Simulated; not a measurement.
# YMg: how the settings move a single-point run

How sensitive is a single-point run of YMg to its settings? A reference run comes first, then two runs with altered input.

Program: an electronic-structure code. Level of theory: reference: DFT, r2SCAN, all-electron PAW with datasets made for the crystal, scalar-relativistic. These are calculated values, not measurements.

### Step 1. The starting structure

Symmetry: Pm-3m, No. 221, cubic system. The conventional cell has a = 3.809 Å, b = 3.809 Å, c = 3.809 Å, α = 90.00°, β = 90.00°, γ = 90.00°. Y (site symmetry m-3m) is surrounded by 8 Mg at 3.30 Å. Mg (site symmetry m-3m) has 8 Y at 3.30 Å as nearest neighbours.

Coordinates:

```xyz
2
Lattice="3.8086 0.0000 0.0000 0.0000 3.8086 0.0000 0.0000 0.0000 3.8086" Properties=species:S:1:pos:R:3 pbc="T T T"
Y     0.0000    0.0000    0.0000
Mg    1.9043    1.9043    1.9043
```

### Step 2. The reference run

File input.yaml:

```yaml
crystal:
  lattice:
    - [3.80857661, 0.0, 0.0]
    - [0.0, 3.80857661, 0.0]
    - [0.0, 0.0, 3.80857661]
  atoms:
    - { symbol: "Y", position: [0.0, 0.0, 0.0] }
    - { symbol: Mg, position: [0.5, 0.5, 0.5] }
kpoints:
  mp_grid: { grid: [9, 9, 9] }
  band_path:
    path:
      - [0.0, 0.0, 0.0]
      - [0.0, 0.5, 0.0]
      - [0.5, 0.5, 0.0]
      - [0.0, 0.0, 0.0]
      - [0.5, 0.5, 0.5]
      - [0.0, 0.5, 0.0]
      - [0.5, 0.5, 0.5]
      - [0.5, 0.5, 0.0]
    npoints: 8
scf:
  occupations: { method: fermi_dirac, width: 0.08 }
hamiltonian:
  xc: r2scan
  pseudopotentials: { kind: all_electron, datasets: crystal }
output:
  forces: true
  stress: true
  eigenvalues: true
  efg: { contact_densities: true }
```

On the command line:

```bash
$ dft run input.yaml --threads 1 --pin off --max-ram 2048MiB --backend cpu --events-out ev --progress --plain --runs-dir out
```

Excerpt of the output:

```text
[...]
Basis set: ecut = 200 eV, 365 PW (Γ), exchange–correlation on 72×72×72 points (27 copies of the dense FFT grid, shifted against one another)
[...]
k-points: 35 of 729
[...]
SCF iter   1: F=—  HF=-97588.447424 eV  |F-HF|=—  |Δ(HF+E_count)|=         —  Δρ=1.58e-2  dr2=2.17e-1  dr2_τ=3.29e-3  ethr=9.98e-4  ⟨swp⟩=3.3  Hψ=3193  notcnv=0
preconditioner: auto → none  [metal: Δε(μ)=0.037 eV  Ē_g=5.266 eV  σ=0.080 eV  W_gap=0.11  n_scr=6 (ndim 8)  ℏωp=11.2 eV  f_vac=0.000  D(μ)=2.13/eV (n_scr^D=18)  sad-step TF]
SCF iter   2: F=—  HF=-97588.511738 eV  |F-HF|=—  |Δ(HF+E_count)|=   6.43e-2  Δρ=1.12e-2  dr2=1.10e-1  dr2_τ=2.42e-5  ethr=9.98e-4  ⟨swp⟩=2.7  Hψ=1146  notcnv=0  defer=1
[...]
SCF iter  11: F=—  HF=-97588.527215 eV  |F-HF|=—  |Δ(HF+E_count)|=   1.30e-7  Δρ=6.74e-6  dr2=7.98e-9  dr2_τ=4.77e-10  ethr=1.40e-12  ⟨swp⟩=4.9  Hψ=1765  notcnv=0
SCF iter  12: F=-97588.527215 eV  HF=-97588.527215 eV  |F-HF|=5.24e-10  |Δ(HF+E_count)|=   2.38e-8  Δρ=1.24e-6  dr2=1.70e-9  dr2_τ=1.09e-11  ethr=1.40e-12  ⟨swp⟩=4.7  Hψ=1584  notcnv=0
[...]
SCF converged after 12 iterations
Free energy (F): -97588.527215 eV
[...]
E sigma→0 (E₀):  -97588.503949 eV
[...]
Fermi energy:    8.555646 eV
[...]
  P = ⅓ Tr σ = 0.2188 GPa (2.188 kbar)
[...]
```

It took 13 s on 1 thread of Arm Neoverse V2, shared host.

### Step 3. Changing settings: mp_grid.grid [3, 3, 3], preconditioner kerker_dos

input.yaml: that of step 2 with these lines changed.

```diff
@@ -9,3 +9,3 @@
 kpoints:
-  mp_grid: { grid: [9, 9, 9] }
+  mp_grid: { grid: [3, 3, 3] }
   band_path:
@@ -23,2 +23,3 @@
   occupations: { method: fermi_dirac, width: 0.08 }
+  mixing: { preconditioner: kerker_dos }
 hamiltonian:
```

On the command line:

```bash
$ dft run input.yaml --threads 1 --pin off --max-ram 2048MiB --backend cpu --events-out ev --progress --plain --runs-dir out
```

The log of the run:

```text
hamiltonian.pseudopotentials.datasets: crystal makes datasets for this crystal and solves the spheres of its atoms anew in each pass: cutoff 200.0 eV, the density's 1400.0 eV; for an error of 0.50 meV an atom under PBE, 1.0 meV for the cell; an energy difference from a run of another recipe may be off by several times the error for the cell, under r2SCAN by more, where some 0.1 meV an atom stays at smaller errors; Mg in spheres of 1.376 Å, 10 of its electrons in bands; Y in spheres of 1.376 Å, 11 of its electrons in bands
band count auto-derived: 16 (N_el = 21.0; filled up to band 11; 15 by the electrons, moments and atoms)
Y: output.efg is read without spin–orbit coupling, which moves field gradients at and beside such atoms by some per cent and up to a factor of two; PAW files take it under magnetization.noncollinear and magnetization.spin_orbit
Engine: dft
Pseudopotentials: kind: all_electron
Pseudopotential: Y, paw, valence charge 11, recommended cutoff 200 eV (normal), Koelling and Harmon's equation, gaussian nucleus
Pseudopotential: Mg, paw, valence charge 10, recommended cutoff 200 eV (normal), Koelling and Harmon's equation, gaussian nucleus
Functional definition: r2SCAN
  parameter k0 = 0.174
  parameter k1 = 0.065
  parameter a1 = 4.9479
  exchange = r2scan_x(k0 = k0, k1 = k1, a1 = a1)
  correlation = r2scan_c
Crystal: 2 atoms, lattice volume = 55.244 Å³
Basis set: ecut = 200 eV, 365 PW (Γ), exchange–correlation on 72×72×72 points (27 copies of the dense FFT grid, shifted against one another)
Bands: 16, of which v1, the nominal top of the filled ones, is band 11 counted from 1 (10 counted from 0)
Symmetry: 48 space group operations
Space group: Pm-3m (ITA 221), of the structure as read, at distance tolerance 3.8e-5 Å
k-points: 4 of 27
Non-local potential: Y, projectors of the file, l = 0: 2, l = 1: 2, l = 2: 2
Non-local potential: Mg, projectors of the file, l = 0: 3, l = 1: 3
PAW form: soft (Blöchl's): semilocal exchange-correlation on the pseudo side does not see the compensation charge
PAW one-centre angular grid: Y, 590 points (default); XC on its mesh's 1893 points in the sphere
PAW one-centre angular grid: Mg, 302 points (default); XC on its mesh's 2015 points in the sphere
Initial density: superposition of atomic densities (neutral atoms: chi_scale 0, normalization atom)
Initial wavefunctions: pseudopotential atomic-orbital guess
Functional: x = r2scan, c = r2scan; τ floored in thin density (d = 2e-4 eV/Å³)
iter 1 solved again at ethr=9.92e-4 eV; its pass at ethr=1.00e-1 eV (dr2=2.08e-1 eV) is discarded
SCF iter   1: F=—  HF=-97588.433370 eV  |F-HF|=—  |Δ(HF+E_count)|=         —  Δρ=1.60e-2  dr2=2.16e-1  dr2_τ=3.30e-3  ethr=9.92e-4  ⟨swp⟩=3.8  Hψ=361  notcnv=0
SCF iter   2: F=—  HF=-97588.506259 eV  |F-HF|=—  |Δ(HF+E_count)|=   7.29e-2  Δρ=1.28e-2  dr2=1.47e-1  dr2_τ=7.34e-6  ethr=9.92e-4  ⟨swp⟩=2.0  Hψ=128  notcnv=0
SCF iter   3: F=—  HF=-97588.505707 eV  |F-HF|=—  |Δ(HF+E_count)|=   5.52e-4  Δρ=6.32e-3  dr2=3.45e-2  dr2_τ=5.20e-5  ethr=6.98e-4  ⟨swp⟩=3.2  Hψ=147  notcnv=0
SCF iter   4: F=—  HF=-97588.512136 eV  |F-HF|=—  |Δ(HF+E_count)|=   6.43e-3  Δρ=2.71e-3  dr2=4.61e-3  dr2_τ=2.64e-6  ethr=1.64e-4  ⟨swp⟩=3.2  Hψ=152  notcnv=0
SCF iter   5: F=—  HF=-97588.518197 eV  |F-HF|=—  |Δ(HF+E_count)|=   6.06e-3  Δρ=1.29e-3  dr2=9.44e-4  dr2_τ=2.61e-5  ethr=2.19e-5  ⟨swp⟩=2.2  Hψ=109  notcnv=0
SCF iter   6: F=—  HF=-97588.520090 eV  |F-HF|=—  |Δ(HF+E_count)|=   1.89e-3  Δρ=8.57e-4  dr2=5.37e-4  dr2_τ=8.32e-7  ethr=4.50e-6  ⟨swp⟩=2.0  Hψ=291  notcnv=0
SCF iter   7: F=—  HF=-97588.520364 eV  |F-HF|=—  |Δ(HF+E_count)|=   2.74e-4  Δρ=5.95e-4  dr2=2.75e-4  dr2_τ=3.89e-7  ethr=2.56e-6  ⟨swp⟩=2.0  Hψ=108  notcnv=0
SCF iter   8: F=—  HF=-97588.520548 eV  |F-HF|=—  |Δ(HF+E_count)|=   1.84e-4  Δρ=2.14e-4  dr2=4.25e-5  dr2_τ=2.14e-8  ethr=1.31e-6  ⟨swp⟩=3.0  Hψ=114  notcnv=0
SCF iter   9: F=—  HF=-97588.520555 eV  |F-HF|=—  |Δ(HF+E_count)|=   7.06e-6  Δρ=9.32e-5  dr2=1.22e-5  dr2_τ=8.04e-9  ethr=2.02e-7  ⟨swp⟩=3.8  Hψ=121  notcnv=0
SCF iter  10: F=—  HF=-97588.520557 eV  |F-HF|=—  |Δ(HF+E_count)|=   1.81e-6  Δρ=4.44e-5  dr2=3.28e-6  dr2_τ=2.85e-9  ethr=5.79e-8  ⟨swp⟩=3.0  Hψ=119  notcnv=0
iter 11 solved again at ethr=6.52e-10 eV; its pass at ethr=1.56e-8 eV (dr2=1.37e-7 eV) is discarded
SCF iter  11: F=—  HF=-97588.520556 eV  |F-HF|=—  |Δ(HF+E_count)|=   5.24e-7  Δρ=1.20e-5  dr2=1.32e-7  dr2_τ=7.31e-10  ethr=6.52e-10  ⟨swp⟩=3.8  Hψ=241  notcnv=0  recentre
SCF iter  12: F=—  HF=-97588.520556 eV  |F-HF|=—  |Δ(HF+E_count)|=   2.67e-8  Δρ=7.36e-6  dr2=4.38e-8  dr2_τ=2.13e-10  ethr=6.30e-10  ⟨swp⟩=3.0  Hψ=116  notcnv=0
SCF iter  13: F=—  HF=-97588.520579 eV  |F-HF|=—  |Δ(HF+E_count)|=   2.25e-5  Δρ=1.50e-5  dr2=3.92e-8  dr2_τ=9.65e-9  ethr=2.09e-10  ⟨swp⟩=4.5  Hψ=173  notcnv=0
SCF iter  14: F=—  HF=-97588.520580 eV  |F-HF|=—  |Δ(HF+E_count)|=   9.04e-7  Δρ=1.05e-5  dr2=7.87e-8  dr2_τ=9.66e-10  ethr=1.87e-10  ⟨swp⟩=4.0  Hψ=166  notcnv=0
SCF iter  15: F=—  HF=-97588.520580 eV  |F-HF|=—  |Δ(HF+E_count)|=   3.61e-9  Δρ=8.51e-6  dr2=5.98e-8  dr2_τ=2.15e-10  ethr=1.87e-10  ⟨swp⟩=3.0  Hψ=136  notcnv=0
SCF iter  16: F=-97588.520580 eV  HF=-97588.520580 eV  |F-HF|=1.47e-9  |Δ(HF+E_count)|=  8.29e-10  Δρ=4.17e-6  dr2=1.64e-8  dr2_τ=2.04e-11  ethr=1.87e-10  ⟨swp⟩=3.0  Hψ=136  notcnv=0
SCF 1 converged in 16 iterations: F = -97588.520580 eV  dr2 = 1.64e-8
  Residual-converged pass: ⟨swp⟩=3.0  Hψ=99  notcnv=0  max |occ|·‖R‖ = 4.7e-6 eV (tolerance 5.3e-6 eV)  dr2=1.65e-8  dr2_τ=2.09e-11  dr2_onsite=9.90e-9  max |Δocc| = 6.4e-13
NSCF: frozen V_eff on 57 k-points
SCF converged after 16 iterations
Free energy (F): -97588.520580 eV
Harris-Foulkes:  -97588.520580 eV  (|F-HF|=1.47e-9)
Internal energy: -97588.461699 eV  (E = F + TS)
E sigma→0 (E₀):  -97588.491139 eV
Entropy (-TS):   -0.058881 eV (-29.441 meV/atom)
Past the cutoff: the bands carry plane waves up to 2.50 times it, of which those up to 1.5 times it add -0.001465 eV an atom, each by itself; the spheres take 0.000488 eV an atom off the energy for waves past 2.50 times it
Past the cutoffs: a stress includes 0.0038 GPa for waves and charges beyond them, in addition to the slope of what the spheres take
In the spheres:  the bands' charges fall short by 1.6e-6 e at most (sound up to 1e-3)
Fermi energy:    8.383222 eV
--- Per-component energies (eV) ---
  The terms above E_closure are by the made datasets' own strengths, without shells solved beside the bands.
--- Forces (eV/Å), atoms counted from 1 ---
  atom   1  Y     -0.00000000     0.00000000     0.00000000
  atom   2  Mg    -0.00000000     0.00000000     0.00000000
  max |Σ_I F_I| component: 1.71e-30 eV/Å
--- Stress (GPa, compression-positive) ---
       -0.625825      -0.000000       0.000000
       -0.000000      -0.625825       0.000000
        0.000000       0.000000      -0.625825
  P = ⅓ Tr σ = -0.6258 GPa (-6.258 kbar)
--- PAW observables at the nuclei: V_zz in 10²¹ V/m², potentials from the cell's mean, atoms counted from 1 ---
  atom   1  Y  V_zz =    +0.000000   η = 0.0000   by run symmetry: forbidden
            electrostatic potential = -5711.886693 V   contact ρ = 443280.436009 e/Å³
  atom   2  Mg V_zz =    -0.000000   η = 0.0000   by run symmetry: forbidden
            electrostatic potential = -1103.115042 V   contact ρ = 7789.161895 e/Å³
--- Band table (eV) ---
  k-point 0: bands = ["-69.6359", "-35.8974", "-34.7456", "-34.7456", "-34.7456", "-15.1376", "-15.1376", "-15.1376", "2.6471", "8.4285", "8.4285", "12.3108", "12.3108", "12.3108"]
  k-point 1: bands = ["-69.6358", "-35.8899", "-34.7466", "-34.7454", "-34.7454", "-15.2760", "-15.1252", "-15.1252", "4.0269", "7.1822", "9.0163", "10.5462", "10.5462", "12.5201"]
  k-point 2: bands = ["-69.6358", "-35.8816", "-34.7472", "-34.7468", "-34.7453", "-15.2602", "-15.2559", "-15.1130", "5.1273", "7.5303", "8.3881", "9.7759", "10.8295", "11.1458"]
  k-point 3: bands = ["-69.6357", "-35.8735", "-34.7470", "-34.7470", "-34.7469", "-15.2449", "-15.2403", "-15.2403", "5.9753", "7.9081", "7.9081", "9.8870", "10.7495", "10.7495"]
```

Wall time 8.4 s (1 thread of Arm Neoverse V2, shared host).

Changing the k-point mesh and mixing moves the energy by +3.3 meV/atom, and the pressure goes from 0.2 to -0.6 GPa. The energy is not variational in the mesh, so the sign tells nothing. Of the settings changed, the mesh is the one that moves energies this far. Cost: 16 SCF cycles against 12, 8.4 s against 13 s. These settings are too coarse to quote as the system's properties.

### Step 4. Variant: occupations.method gaussian, occupations.width 0.2, dispersion d4

input.yaml: that of step 2 with these lines changed.

```diff
@@ -22,3 +22,3 @@
 scf:
-  occupations: { method: fermi_dirac, width: 0.08 }
+  occupations: { method: gaussian, width: 0.2 }
 hamiltonian:
@@ -26,2 +26,3 @@
   pseudopotentials: { kind: all_electron, datasets: crystal }
+  dispersion: d4
 output:
```

On the command line:

```bash
$ dft run input.yaml --threads 1 --pin off --max-ram 2048MiB --backend cpu --events-out ev --progress --plain --runs-dir out
```

The log of the run:

```text
hamiltonian.pseudopotentials.datasets: crystal makes datasets for this crystal and solves the spheres of its atoms anew in each pass: cutoff 200.0 eV, the density's 1400.0 eV; for an error of 0.50 meV an atom under PBE, 1.0 meV for the cell; an energy difference from a run of another recipe may be off by several times the error for the cell, under r2SCAN by more, where some 0.1 meV an atom stays at smaller errors; Mg in spheres of 1.376 Å, 10 of its electrons in bands; Y in spheres of 1.376 Å, 11 of its electrons in bands
band count auto-derived: 16 (N_el = 21.0; filled up to band 11; 15 by the electrons, moments and atoms)
Y: output.efg is read without spin–orbit coupling, which moves field gradients at and beside such atoms by some per cent and up to a factor of two; PAW files take it under magnetization.noncollinear and magnetization.spin_orbit
[... 10 set-up lines as earlier in the session ...]
Crystal: 2 atoms, lattice volume = 55.244 Å³
Basis set: ecut = 200 eV, 365 PW (Γ), exchange–correlation on 72×72×72 points (27 copies of the dense FFT grid, shifted against one another)
Bands: 16, of which v1, the nominal top of the filled ones, is band 11 counted from 1 (10 counted from 0)
[... 2 set-up lines as earlier in the session ...]
k-points: 35 of 729
[... 8 set-up lines as earlier in the session ...]
iter 1 solved again at ethr=9.98e-4 eV; its pass at ethr=1.00e-1 eV (dr2=2.10e-1 eV) is discarded
SCF iter   1: F=—  HF=-97588.579573 eV  |F-HF|=—  |Δ(HF+E_count)|=         —  Δρ=1.58e-2  dr2=2.18e-1  dr2_τ=3.29e-3  ethr=9.98e-4  ⟨swp⟩=3.2  Hψ=3182  notcnv=0
preconditioner: auto → none  [metal: Δε(μ)=0.037 eV  Ē_g=5.266 eV  σ=0.200 eV  W_gap=0.10  n_scr=6 (ndim 8)  ℏωp=11.2 eV  f_vac=0.000  D(μ)=2.16/eV (n_scr^D=18)  sad-step TF]
SCF iter   2: F=—  HF=-97588.643890 eV  |F-HF|=—  |Δ(HF+E_count)|=   6.43e-2  Δρ=1.12e-2  dr2=1.10e-1  dr2_τ=2.39e-5  ethr=9.98e-4  ⟨swp⟩=2.0  Hψ=1113  notcnv=0
SCF iter   3: F=—  HF=-97588.653864 eV  |F-HF|=—  |Δ(HF+E_count)|=   9.97e-3  Δρ=4.05e-3  dr2=1.39e-2  dr2_τ=2.06e-4  ethr=5.24e-4  ⟨swp⟩=3.8  Hψ=1468  notcnv=0
SCF iter   4: F=—  HF=-97588.653086 eV  |F-HF|=—  |Δ(HF+E_count)|=   7.78e-4  Δρ=1.27e-3  dr2=2.00e-3  dr2_τ=4.13e-5  ethr=6.64e-5  ⟨swp⟩=3.8  Hψ=1212  notcnv=0  defer=1
SCF iter   5: F=—  HF=-97588.659247 eV  |F-HF|=—  |Δ(HF+E_count)|=   6.16e-3  Δρ=6.98e-4  dr2=3.52e-4  dr2_τ=3.19e-5  ethr=9.50e-6  ⟨swp⟩=2.0  Hψ=2402  notcnv=0
SCF iter   6: F=—  HF=-97588.659404 eV  |F-HF|=—  |Δ(HF+E_count)|=   1.57e-4  Δρ=3.73e-4  dr2=1.31e-4  dr2_τ=1.14e-7  ethr=1.68e-6  ⟨swp⟩=3.0  Hψ=1003  notcnv=0
iter 7 solved again at ethr=2.26e-8 eV; its pass at ethr=6.25e-7 eV (dr2=4.74e-6 eV) is discarded
SCF iter   7: F=—  HF=-97588.659383 eV  |F-HF|=—  |Δ(HF+E_count)|=   2.14e-5  Δρ=6.92e-5  dr2=4.43e-6  dr2_τ=5.70e-9  ethr=2.26e-8  ⟨swp⟩=3.3  Hψ=2085  notcnv=0
SCF iter   8: F=—  HF=-97588.659382 eV  |F-HF|=—  |Δ(HF+E_count)|=   9.01e-7  Δρ=8.29e-6  dr2=7.45e-8  dr2_τ=3.73e-10  ethr=2.11e-8  ⟨swp⟩=3.1  Hψ=1098  notcnv=0
SCF iter   9: F=—  HF=-97588.659382 eV  |F-HF|=—  |Δ(HF+E_count)|=   1.07e-8  Δρ=9.47e-7  dr2=2.82e-10  dr2_τ=2.25e-11  ethr=3.55e-10  ⟨swp⟩=3.9  Hψ=1265  notcnv=0
SCF iter  10: F=—  HF=-97588.659387 eV  |F-HF|=—  |Δ(HF+E_count)|=   4.64e-6  Δρ=8.33e-6  dr2=5.42e-9  dr2_τ=5.53e-9  ethr=1.34e-12  ⟨swp⟩=5.1  Hψ=1755  notcnv=0
SCF iter  11: F=—  HF=-97588.659387 eV  |F-HF|=—  |Δ(HF+E_count)|=   1.28e-7  Δρ=6.75e-6  dr2=7.96e-9  dr2_τ=4.52e-10  ethr=1.34e-12  ⟨swp⟩=4.9  Hψ=1750  notcnv=0
SCF iter  12: F=-97588.659387 eV  HF=-97588.659387 eV  |F-HF|=1.75e-10  |Δ(HF+E_count)|=   2.52e-8  Δρ=1.08e-6  dr2=1.13e-9  dr2_τ=6.65e-12  ethr=1.34e-12  ⟨swp⟩=4.6  Hψ=1586  notcnv=0
SCF 1 converged in 12 iterations: F = -97588.659387 eV  dr2 = 1.13e-9
NSCF: frozen V_eff on 57 k-points
SCF converged after 12 iterations
Free energy (F): -97588.659387 eV
Harris-Foulkes:  -97588.659387 eV  (|F-HF|=1.75e-10)
Internal energy: -97588.613786 eV  (E = F + TS)
E sigma→0 (E₀):  -97588.636586 eV
Entropy (-TS):   -0.045601 eV (-22.800 meV/atom)
Past the cutoff: the bands carry plane waves up to 2.50 times it, of which those up to 1.5 times it add -0.001527 eV an atom, each by itself; the spheres take 0.000496 eV an atom off the energy for waves past 2.50 times it
Past the cutoffs: a stress includes 0.0035 GPa for waves and charges beyond them, in addition to the slope of what the spheres take
In the spheres:  the bands' charges fall short by 1.2e-6 e at most (sound up to 1e-3)
Fermi energy:    8.555372 eV
--- Per-component energies (eV) ---
  The terms above E_closure are by the made datasets' own strengths, without shells solved beside the bands.
--- Forces (eV/Å), atoms counted from 1 ---
  atom   1  Y     -0.00000000    -0.00000000    -0.00000000
  atom   2  Mg    -0.00000000     0.00000000    -0.00000000
  max |Σ_I F_I| component: 4.34e-30 eV/Å
--- Stress (GPa, compression-positive) ---
       -0.156673       0.000000      -0.000000
        0.000000      -0.156673       0.000000
        0.000000       0.000000      -0.156673
  P = ⅓ Tr σ = -0.1567 GPa (-1.567 kbar)
--- PAW observables at the nuclei: V_zz in 10²¹ V/m², potentials from the cell's mean, atoms counted from 1 ---
  atom   1  Y  V_zz =    -0.000000   η = 0.0000   by run symmetry: forbidden
            electrostatic potential = -5711.930032 V   contact ρ = 443280.739838 e/Å³
  atom   2  Mg V_zz =    +0.000000   η = 0.0000   by run symmetry: forbidden
            electrostatic potential = -1103.042224 V   contact ρ = 7789.196382 e/Å³
--- Band table (eV; the first three rows and the last of 35) ---
  k-point 0: bands = ["-69.7015", "-35.9028", "-34.8112", "-34.8112", "-34.8112", "-15.1371", "-15.1371", "-15.1371", "2.6323", "8.3792", "8.3792", "12.3481", "12.3481", "12.3481"]
  k-point 1: bands = ["-69.7015", "-35.9016", "-34.8113", "-34.8111", "-34.8111", "-15.1593", "-15.1352", "-15.1352", "2.7953", "8.3284", "8.4578", "11.8150", "11.8150", "12.3793"]
  k-point 2: bands = ["-69.7015", "-35.8986", "-34.8117", "-34.8111", "-34.8111", "-15.2149", "-15.1304", "-15.1304", "3.2685", "7.9871", "8.6747", "11.1067", "11.1067", "12.4606"]
  k-point 34: bands = ["-69.7014", "-35.8714", "-34.8130", "-34.8130", "-34.8130", "-15.2716", "-15.2710", "-15.2710", "7.0804", "7.3566", "7.3566", "11.1396", "11.5164", "11.6750"]
```

Wall time 13 s (1 thread of Arm Neoverse V2, shared host).

The energy moves by -66.3 meV/atom, nearly all of it the dispersion term itself (-66.5 meV/atom); that offset belongs to the model and is no gain or loss of stability; the pressure goes from 0.2 to -0.2 GPa.

### Step 5. Side by side

```csv
run,ending,energy change,pressure (GPa),gap (eV),force (eV/Å),cycles,time
reference,converged,0,0.2,0.00,0.00,12,13 s
"1: mp_grid.grid [3, 3, 3], preconditioner kerker_dos",converged,+3.3 meV/atom,-0.6,0.00,0.00,16,8.4 s
"2: occupations.method gaussian, occupations.width 0.2, dispersion d4",converged,-66.3 meV/atom (σ→0) (offset of the dispersion model),-0.2,0.00,0.00,12,13 s
```

Residual by cycle in the longest SCF loop of each run; runs are numbered as in the table. The quantity is the density residual dr2, in eV.

```csv
cycle,reference,run 1,run 2
1,0.217,0.216,0.218
2,0.11,0.147,0.11
4,0.00203,0.00461,0.002
5,3.5e-4,9.4e-4,3.5e-4
6,1.3e-4,5.4e-4,1.3e-4
8,7.5e-8,4.3e-5,7.4e-8
9,2.9e-10,1.2e-5,2.8e-10
11,8.0e-9,1.3e-7,8.0e-9
12,1.7e-9,4.4e-8,1.1e-9
13,-,3.9e-8,-
15,-,6.0e-8,-
16,-,1.6e-8,-
```

What this shows: «mp_grid.grid [3, 3, 3], preconditioner kerker_dos» moves the energy by +3.3 meV/atom.
